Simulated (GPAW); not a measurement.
The system is Cu3Pd.

```
Pd Cu
1.0
     3.69000    0.00000    0.00000
     0.00000    3.69000    0.00000
     0.00000    0.00000    3.69000
Pd Cu
1 3
Cartesian
  0.0000 0.0000 0.0000
  1.8450 1.8450 0.0000
  1.8450 0.0000 1.8450
  0.0000 1.8450 1.8450
```

```yaml
Program: GPAW 26.7.0
Task: relaxation of cell and atoms
Functional: PBEsol
Potentials_or_basis: PAW data sets generated in the run's folder for this functional
Cutoff: 600 eV
Basis: pw
k_mesh: 7 × 7 × 7
Occupations: fermi-dirac, width 0.05 eV
Spin: no spin polarisation
```

At the start: pressure -3.2 GPa; volume 12.56 Å³/atom.

Q: How do energy, volume and symmetry change on relaxing?

A: Over 3 steps the energy falls by 2.2 meV/atom and the volume is 12.31 Å³/atom (-2.0 %); space group Pm-3m (No. 221, to 0.05 Å).

The path:
```
step  energy change (eV)  largest force (eV/Å)  pressure (GPa)  volume (Å³)
   1              0.0000                0.0000           -3.19        50.24
   2             -0.0024                0.0000           -2.77        50.11
   3             -0.0089                0.0000            0.08        49.26
```

Final structure:
```
CELL_PARAMETERS angstrom
3.66572 0.00000 0.00000
0.00000 3.66572 0.00000
0.00000 0.00000 3.66572
ATOMIC_POSITIONS crystal
Pd 0.00000 0.00000 0.00000
Cu 0.50000 0.50000 0.00000
Cu 0.50000 0.00000 0.50000
Cu 0.00000 0.50000 0.50000
```

Caveat: with these Cu and Au data sets, volumes or pressures lay over 1.5 % or 2 GPa off other programs in two to four cells of ten; the real-space grid changes only in steps as the cell moves.

The PBEsol cell relaxation behind this (4 atoms in its input) needed 87 s (wall time) on one thread of Arm Neoverse V2. The host was shared with other jobs.
